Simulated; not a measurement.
**Si: a jump of Li**

Computed with DFT PBEsol, scalar-relativistic, plane waves, PAW. Settings: 420 eV cutoff, 2×2×2 k-mesh, shifted by half a step, Gaussian smearing of 0.02 eV, no spin polarisation.

Host crystal, relaxed:

```
CELL_PARAMETERS angstrom
0.00000 2.71692 2.71692
2.71692 0.00000 2.71692
2.71692 2.71692 0.00000
ATOMIC_POSITIONS crystal
Si 0.75000 0.75000 0.75000
Si 0.50000 0.50000 0.50000
```

In a supercell of 32 host sites with charge +1, interstitial Li hops to an equivalent place, moving 2.35 Å between the relaxed ends. Climbing-image nudged elastic band at fixed cell with images 0 (start) to 6 (end), the path measured over all atoms, converged to 0.05 eV/Å; the order of the saddle wasn't checked, and the small cell leaves errors of about a tenth of an eV.

Supercell rows in host cell vectors: 1 1 -3; -3 1 1; 1 1 1. Li was set at (0.000, 0.000, 0.000) of the host cell.

At the relaxed start Li has 4 Si at 2.44 Å, 6 Si at 2.73 Å.

(1) How high is the barrier, and where does the atom pass?

Answers

(1) 0.66 eV at image 3, where Li has 6 Si at 2.35 Å.

Cost: 1 run of about 7.9 core-minutes, on Intel Xeon Platinum 8375C (Ice Lake) (shared hosts).